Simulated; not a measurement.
**Si3N4 with Hf replacing Si: gradients before and after relaxing the atoms**

Start: a supercell of Si3N4 (space group P6_3/m) built from a COD entry (perhaps calculated rather than measured), with all atoms left at the host's positions.

Space group Pm (No. 6); a = 7.6044, b = 8.7189, c = 7.6044 Å, β = 120.00°.

```
site  Wyckoff  site symmetry       x       y       z
  Hf       1b              m  0.4061  0.5000  0.2315
 Si2       2c              1  0.4061  0.1667  0.2315
 Si4       2c              1  0.1746  0.3333  0.4061
 Si5       1a              m  0.1746  0.0000  0.4061
 Si7       1b              m  0.7685  0.5000  0.1746
 Si8       2c              1  0.7685  0.1667  0.1746
Si10       2c              1  0.5939  0.3333  0.7685
Si11       1a              m  0.5939  0.0000  0.7685
Si13       1b              m  0.8254  0.5000  0.5939
Si14       2c              1  0.8254  0.1667  0.5939
Si16       2c              1  0.2315  0.3333  0.8254
Si17       1a              m  0.2315  0.0000  0.8254
 N19       1b              m  0.2997  0.5000  0.9695
 N20       2c              1  0.2997  0.1667  0.9695
 N22       2c              1  0.3302  0.3333  0.2997
 N23       1a              m  0.3302  0.0000  0.2997
 N25       1b              m  0.0305  0.5000  0.3302
 N26       2c              1  0.0305  0.1667  0.3302
 N28       2c              1  0.7003  0.3333  0.0305
 N29       1a              m  0.7003  0.0000  0.0305
 N31       1b              m  0.6698  0.5000  0.7003
 N32       2c              1  0.6698  0.1667  0.7003
 N34       2c              1  0.9695  0.3333  0.6698
 N35       1a              m  0.9695  0.0000  0.6698
 N37       1b              m  0.6667  0.5000  0.3333
 N38       2c              1  0.6667  0.1667  0.3333
 N40       2c              1  0.3333  0.3333  0.6667
 N41       1a              m  0.3333  0.0000  0.6667
```

One atom of each set is listed; the run and its k-mesh use a cell of 42 atoms with edges of 7.60, 7.60, 8.72 Å.

Level of theory: DFT, PBE, plane waves and PAW, scalar-relativistic, 420 eV cutoff, Γ-centred 3×3×2 k-points, Fermi–Dirac smearing 0.01 eV.

The largest force at the start is 12 eV/Å. Relaxing the ions at fixed cell moves them by 0.297 Å at most (atom 37, N) and 0.108 Å rms.

```csv
site,moved (Å),first shell before,first shell after,V_zz before (10²¹ V/m²),η before
Hf,0.183,4 N at 1.73–1.74 Å,4 N at 1.97–1.99 Å,16.88,0.29
Si2,0.076,4 N at 1.73–1.74 Å,4 N at 1.66–1.73 Å,0.84,0.75
Si4,0.099,4 N at 1.73–1.74 Å,4 N at 1.68–1.74 Å,0.97,0.18
Si5,0.054,4 N at 1.73–1.74 Å,4 N at 1.73 Å,0.93,0.42
Si7,0.153,4 N at 1.73–1.74 Å,4 N at 1.69–1.73 Å,0.76,0.55
Si10,0.047,4 N at 1.73–1.74 Å,4 N at 1.72–1.77 Å,1.01,0.48
Si13,0.101,4 N at 1.73–1.74 Å,4 N at 1.69–1.77 Å,0.93,0.26
N22,0.288,"2 Si at 1.74 Å, 1 Hf at 1.74 Å","2 Si at 1.66–1.68 Å, 1 Hf at 1.97 Å",3.99,0.13
N23,0.094,3 Si at 1.74 Å,3 Si at 1.69–1.73 Å,-4.76,0.01
N32,0.023,3 Si at 1.74 Å,3 Si at 1.73 Å,-4.96,0.08
N37,0.297,"1 Hf at 1.73 Å, 2 Si at 1.73 Å","2 Si at 1.69 Å, 1 Hf at 1.99 Å",4.20,0.16
```

(1) How do the gradients change?

Results:

(1) 

```csv
site,V_zz after,η after,change of V_zz
Hf,15.95,1.00,-0.93
Si2,1.69,0.67,+0.85
Si4,-0.91,0.54,–
Si5,0.57,0.96,-0.36
Si7,-1.12,0.58,–
Si10,-1.26,0.80,–
Si13,2.50,0.13,+1.57
N22,2.99,0.23,-1.00
N23,-3.74,0.88,+1.02
N32,-5.14,0.08,-0.18
N37,3.52,0.24,-0.68
```

The largest change of V_zz along a kept axis is on Si13, from 0.93 to 2.50. The whole tensor moves most on Hf, by 14.71 along its most changed direction. In per cent, |V_zz| changes by -6 on Hf, -39 to +170 on Si, -25 to +3 on N (all sites that start above 0.5, bar those whose gradient vanishes or changes sign or whose main axis turns by over 40°). Where |V_zz| stays above 0.1 and the axes keep their order, η moves most on N23, from 0.01 to 0.88. On Hf, N22, Si13 V_xx and V_yy change places (or their axes turn by over 50°), so the two values of η hide a larger change. On Si10, Si4, Si7 the largest principal value lies along another axis in the second run, so the two V_zz can't be compared directly. The table leaves out 17 of the 28 sites, with |V_zz| up to 5.05; their tensors move by 1.40 at most along any direction. The statements above cover all sites. The host's own positions weren't relaxed first, so part of the change far from the defect can be the host's relaxation.

The defect repeats with the cell of 42 atoms, so it feels its images: sites between two images don't show the values beside a lone defect, and zeros or small values of η there can come from the images' arrangement. N and Si carry a gradient in the pure host already, so the values there aren't the defect's effect alone. Without spin–orbit coupling the gradients at and beside Hf can be off by some per cent, at some sites by more.
Before: The cell keeps the host's lattice, where the PBE pressure is 17 GPa. The neighbours have not yet relaxed around the defect (largest force 12 eV/Å), so the values at and beside it are those of a strained start, not of the defect in a real crystal.
After: The relaxation keeps the site symmetry m of the start, so the impurity can move only within its mirror plane; a start off the site could end lower. The cell keeps the host's lattice, where the PBE pressure is 12 GPa.

Time and hardware: of two timed runs behind this (inputs of 42 atoms), the shorter took 4.4 min of wall time and the longer 15 min, on one thread of Arm Neoverse N1. Launch command: `dft run input.yaml --threads 1 --pin off --max-ram 3072MiB --backend cpu --events-out ev --progress --plain --runs-dir out`. The machines were shared with other jobs. The program was a development build.
